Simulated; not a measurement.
**MgRh: enthalpy against pressure**

MgRh, Pm-3m, a = 3.090 Å. The structure is a COD entry; whether it is the stable form wasn't checked. The program: r2SCAN, PAW, 500 eV, Γ-centred 14×14×14 mesh on 2 atoms, Gaussian smearing 0.10 eV; no spin polarisation. Cell and atoms are relaxed at each pressure, and no other structure is tried, so the rows at high pressure may lie past a change of phase. y is the enthalpy over the state at zero pressure; there V0 = 14.757 Å³/atom. The pressures are the targets, met within 0.07 GPa.

```tsv
P (GPa)	y (eV/atom)
-3.0	-0.2797
0.0	0.0000
3.0	0.2732
8.0	?
15.0	1.3135
30.0	2.5259
60.0	4.7538
```

**Question.** Fit y = c1 P + c2 P² + c3 P³ to the other rows, say what c1 and c2 mean, and predict the missing value.

**Answer.** Least squares on the rows shown. y = 0.091781 P − 0.00029751 P² + 1.4725×10⁻⁶ P³. Since dH/dP = V, c1 is V0: 0.091781 eV/GPa × 160.2 = 14.703 Å³ against 14.757; c2 = −V0/(2B0) gives B0 = 154 GPa, where a Birch–Murnaghan fit to the volumes of the same runs (not shown) gives 128 GPa: a cubic over this range folds the higher terms into c2. At P = 8.0 the fit asked for gives 0.7160 eV/atom. The run gave 0.7159 eV/atom, so the fit is 0.0001 eV/atom too high, within the rms miss on the fitted rows (0.0010 eV/atom).

Run times: 7 of the runs behind this (inputs of 2 atoms) took 22 to 33 s of wall time each (median 28 s), on one thread of Arm Neoverse V1. Of these: r2SCAN cell relaxation, 33 s. Launch command: `dft run input.yaml --threads 1 --pin off --max-ram 2560MiB --backend cpu --events-out ev --progress --plain --runs-dir out`. The hosts were shared, so the times are rough. The program was a development build.
